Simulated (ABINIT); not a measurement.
# CaSi2: single point with LDA

CaSi2:

```
Ca Si
1.0
     3.85000    0.00000    0.00000
    -1.92500    3.33420    0.00000
     0.00000    0.00000    5.20000
Ca Si
1 2
Direct
  0.00000 0.00000 0.00000
  0.66667 0.33333 0.60000
  0.33333 0.66667 0.40000
```

Measurements of this composition are mostly on another form, of space group No. 166.

```json
{
  "Program": "ABINIT 10.8.3 (patched build)",
  "Task": "single point",
  "Functional": "LDA",
  "Potentials or basis": "PseudoDojo NC SR LDA v0.4.1 standard",
  "Cutoff": "735 eV",
  "k mesh": "6 × 6 × 4",
  "Occupations": "fermi-dirac, width 0.05 eV",
  "Spin": "no spin polarisation"
}
```

| Item | Value |
| --- | --- |
| Largest force | 0.836 eV/Å |
| Band gap on the k mesh | none (metal or under the smearing width) |
| Valence electrons inside the program's atomic spheres | Ca 7.59; Si 1.73 |

Forces on the atoms (eV/Å):
```
Ca   0.000  0.000  0.000
Si   0.000  0.000 -0.836
Si   0.000  0.000  0.836
```

Levels at points of the mesh, in eV from the Fermi level:
| k point | band 6 | band 7 | band 8 | band 9 | band 10 | band 11 | band 12 | band 13 |
| --- | --- | --- | --- | --- | --- | --- | --- | --- |
| (0.00, 0.00, 0.00) | -4.53 | -2.53 | -0.94 | -0.94 | 1.84 | 2.50 | 2.50 | 3.05 |
| (0.50, 0.00, 0.00) | -7.46 | -3.24 | -2.28 | -1.05 | -0.03 | 0.80 | 1.41 | 1.72 |
| (0.00, 0.00, 0.50) | -6.22 | -0.61 | -0.61 | 1.10 | 1.10 | 1.19 | 1.24 | 1.96 |
| (0.50, 0.00, 0.50) | -7.15 | -3.36 | -2.69 | -2.49 | 0.83 | 1.46 | 2.15 | 3.54 |

Wall time 31 s on 1 thread of Arm Neoverse V1, on a shared host, peak memory 0.07 GiB.
